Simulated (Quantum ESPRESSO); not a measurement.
## SiC (Moissanite 3C) in Quantum ESPRESSO: the effect of strain

SiC (Moissanite 3C):

```
Si C
1.0
    -0.04358    2.17900    2.17900
     2.17900   -0.04358    2.17900
     2.13542    2.13542    0.00000
Si C
1 1
Direct
  0.00000 0.00000 0.00000
  0.75000 0.75000 0.75000
```

Alike in all runs:

| Item | Value |
| --- | --- |
| Program | Quantum ESPRESSO 7.5 |
| Task | relaxation of the atoms |
| Functional | PBEsol |
| Potentials or basis | SSSP 1.3 efficiency PBE |
| Cutoff | 748 eV |
| Density cutoff | 5987 eV |
| k mesh | 10 × 10 × 10 |
| Occupations | fermi-dirac, width 0.05 eV |
| Spin | no spin polarisation |
| Kind of strain | shear_xy |
| Mixing beta | 0.5 |
| Most SCF iterations | 120 |
| SCF threshold | 4e-10 Ry |
| Most ionic steps | 40 |
| Forc conv thr | 0.0004 Ry/bohr |
| Etot conv thr | 1e-05 Ry |

Each run relaxes the cell or the atoms first.

| strain | gap on the mesh (eV) |
| --- | --- |
| -0.04 | 0.95 |
| -0.02 | 1.12 |
| -0.01 | 1.18 |
| 0 | ? |
| 0.01 | 1.18 |
| 0.02 | 1.12 |
| 0.04 | 0.95 |

Problem. What does the run with strain 0 give?

Solution. gap on the mesh 1.24 eV.

Worked out: A parabola through the other rows of the gap on the mesh, of slope 0 eV per unit of strain there, gives 1.19 eV, against the run's 1.24.

Caveats: the relaxation stopped at its first step, so nothing moved (some runs).

A k mesh can miss the band edges.

Time and hardware: 7 timed runs behind this (PBEsol relaxation; inputs of 2 atoms) took 10 to 61 s of wall time each (median 59 s), on one thread of Arm Neoverse V1. Launch command: `OMP_NUM_THREADS=1 pw.x -in pw.in > pw.out`. The hosts were shared with other jobs.
